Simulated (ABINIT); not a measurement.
Crystal: SrC2.

```xyz
3
Lattice="-2.0572 2.0572 3.3830 2.0572 -2.0572 3.3830 2.0572 2.0572 -3.3830" Properties=species:S:1:pos:R:3 pbc="T T T"
Sr    0.0000    0.0000    0.0000
C     0.0000    0.0000    3.9784
C     0.0000    0.0000    2.7876
```

Base run:

- Program: ABINIT 10.8.3 (patched build)
- Functional: PBEsol
- Potentials or basis: PseudoDojo NC SR PBEsol v0.4.1 standard
- Cutoff: 1116 eV
- k mesh: 9 × 9 × 9
- Occupations: fermi-dirac, width 0.05 eV
- Spin: no spin polarisation

Its results: band gap on the k mesh 1.84 eV, indirect (least direct gap 2.61 eV).

Q: The run is repeated on the same cell with these changes: functional from PBEsol to TB-mBJ; potentials or basis from PseudoDojo NC SR PBEsol v0.4.1 standard to JTH PAW LDA v2.0; cutoff from 1116 eV to 626 eV. What comes out?

A: Band gap on the k mesh 3.16 eV, indirect (least direct gap 3.76 eV).

Caveats: an odd mesh through Γ misses points on the zone boundary, where band edges often lie (some runs); forces of over 1 eV/Å show positions far from the minimum, so gaps and moduli don't describe the material at rest (some runs); the atomic spheres overlap (some runs); the constant c of TB-mBJ comes from the pseudo density here, which moves gaps by up to 0.3 eV between sets of potentials (some runs).

Not every run made on this cell is shown here.

Wall times with 3 atoms in the input: PBEsol single point, 33 s on 4 MPI ranks of Intel Xeon 6975P-C (Granite Rapids); TB-mBJ band structure, 4.5 min on 4 MPI ranks of Arm Neoverse V2. Launch command: `mpirun --bind-to none -np 4 abinit run.abi > log 2>&1`. Each time covers all that its run computed. The hosts were shared, so the times are rough.
